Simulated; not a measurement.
## Calculated 51V NMR of the central transition for YVO4

Cell: an entry of the Crystallography Open Database (COD).

Space group I4_1/amd:1 (No. 141); a = 7.1200, c = 6.2890 Å.

| site | Wyckoff | site symmetry | x | y | z |
| --- | --- | --- | --- | --- | --- |
| Y | 4a | -4m2 | 0.0000 | 0.5000 | 0.2500 |
| V | 4b | -4m2 | 0.0000 | 0.0000 | 0.5000 |
| O | 16h | .m. | 0.0000 | 0.1852 | 0.3251 |

One atom of each set is listed; the run and its k-mesh use a cell of 12 atoms with edges of 5.94, 5.94, 5.94 Å.

All values are calculated (DFT, PBE, plane waves and PAW, scalar-relativistic, 420 eV cutoff, Γ-centred 5×5×5 k-points, Fermi–Dirac smearing 0.02 eV), not measured.

51V has I = 7/2 and Q = -52.00 mb (Pyykkö 2018); at 16.4 T its Larmor frequency is ν₀ = 183.9 MHz. Only the quadrupole interaction is simulated: positions count from each site's isotropic chemical shift, and J coupling is left out, as are shift anisotropy and dipolar coupling, which fast spinning averages.

(1) What does the 51V spectrum (fast magic-angle spinning) show for each site?

Answers

(1) 

```
site    first shell  C_Q (MHz)     η  P_Q (MHz)  δ_QIS (ppm)  breadth (kHz)
   V  4 O at 1.72 Å       4.95  0.00       4.95        -1.85          0.730
```

δ_QIS = −(ν_Q²/30ν₀²)[I(I+1) − 3/4](1 + η²/3) × 10⁶ ppm with ν_Q = 3|C_Q|/[2I(2I−1)]; it falls as 1/B₀² in ppm, and the breadth as 1/B₀ in kHz.

An axis of threefold or higher order runs through V, so V_zz lies along it and η is zero.

Timing: the run behind this (12 atoms in its input) took 17 s of wall time on one thread of Arm Neoverse V1. Launch command: `dft run input.yaml --threads 1 --pin off --max-ram 2560MiB --backend cpu --events-out ev --progress --plain --runs-dir out`. The host was shared with other jobs. The program was a development build.
